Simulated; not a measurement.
The system is MnAu.

```
Au Mn
1.0
     3.18872    0.00000    0.00000
     0.00000    3.18872    0.00000
     0.00000    0.00000    3.30986
Au Mn
1 1
Direct
  0.00000 0.00000 0.00000
  0.50000 0.50000 0.50000
```

The cell comes from a database or a generator and needn't be the stable form of this composition.

Base run:

| Item | Value |
| --- | --- |
| Program | unnamed code |
| Functional | PBEsol |
| Potentials or basis | all-electron LAPW, scalar-relativistic |
| Cutoff | 248 eV (chosen from the basis error) |
| Basis error allowed | 0.001 eV/atom |
| k mesh | 8 × 8 × 8 |
| Occupations | fermi-dirac, width 0.05 eV |
| Spin | collinear spin, ferromagnetic start |
| Starting moments | [0.0, 4.0] μB |
| Hubbard terms | Au d U = 6 eV, Mn d U = 6 eV |

Its results: band gap on the k mesh none (metal or under the smearing width); pressure 8.4 GPa; net moment 4.79 μB per cell; site moments Au +0.02; Mn +4.65 μB.

Question: After a change of settings the same cell gave: band gap on the k mesh none (metal or under the smearing width); pressure -1.6 GPa; net moment 4.44 μB per cell; site moments Au +0.04; Mn +4.32 μB. Which change was it?
A. hubbard terms from Au d U = 6 eV, Mn d U = 6 eV to Au d U = 2 eV, Mn d U = 2 eV
B. hubbard terms from Au d U = 6 eV, Mn d U = 6 eV to Au d U = 4 eV, Mn d U = 4 eV
C. hubbard terms from Au d U = 6 eV, Mn d U = 6 eV to none

Answer: A.

Caveats: the magnetic state may not be the lowest; U is the effective U less J, on atomic orbitals that reach past the spheres; the U is typed as a test and isn't derived for this compound.

Timing: 5 timed runs behind this (inputs of 2 atoms) took 31 to 45 s of wall time each (median 41 s), on 2 threads of Arm Neoverse V2. Launch command: `dft run input.yaml --threads 2 --pin off --max-ram 6144MiB --backend cpu --events-out ev --progress --plain --runs-dir out`. The hosts were shared with other jobs. The program was a development build.
